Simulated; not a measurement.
CaGe:

```
Ge Ca
1.0
     2.27940   -5.38724    0.00000
     2.27940    5.38724    0.00000
     0.00000    0.00000    4.02399
Ge Ca
2 2
Direct
  0.07543 0.92457 0.75000
  0.92457 0.07543 0.25000
  0.36387 0.63613 0.75000
  0.63613 0.36387 0.25000
```

The cell comes from a database or a generator and needn't be the stable form of this composition.

```yaml
Program: an electronic-structure code
Task: single point
Functional: PBE
Potentials_or_basis: built-in PAW
Cutoff: "420 eV (not typed: the program's choice for these potentials)"
k_mesh: 6 × 6 × 7
Occupations: fermi-dirac, width 0.05 eV
Spin: no spin polarisation
```

On this cell: pressure 0.8 GPa; largest force 0.126 eV/Å; band gap on the k mesh none (metal or under the smearing width).

The same run follows on a disturbed copy (atoms moved at random, drawn with an rms of 0.05 Å):

```
Ge Ca
1.0
     2.27940   -5.38724    0.00000
     2.27940    5.38724    0.00000
     0.00000    0.00000    4.02399
Ge Ca
2 2
Cartesian
  2.2850 4.6098 2.9474
  2.2776 -4.6003 1.0256
  2.2763 1.4623 3.0241
  2.3223 -1.4493 1.0083
```

Q: What does the disturbed cell give?

A: The energy (extrapolated to zero smearing) moves by +12.9 meV/atom; pressure 1.3 GPa; largest force 0.857 eV/Å; band gap on the k mesh none (metal or under the smearing width).

Forces in eV/Å, atoms in the order of the input:
```
Ge   0.097 -0.556  0.645
Ge   0.028  0.571 -0.505
Ca   0.038  0.150  0.008
Ca  -0.164 -0.165 -0.149
```

Stress tensor (GPa, compression positive):
```
 0.38  0.15  0.06
 0.15  1.68 -0.96
 0.06 -0.96  1.71
```

Of two timed runs behind this (PBE single point; inputs of 4 atoms), the shorter took 4.4 s of wall time and the longer 19 s, on 2 threads of Arm Neoverse V1. Launch command: `dft run input.yaml --threads 2 --pin off --max-ram 5120MiB --backend cpu --events-out ev --progress --plain --runs-dir out`. The hosts were shared with other jobs. The program was a development build.
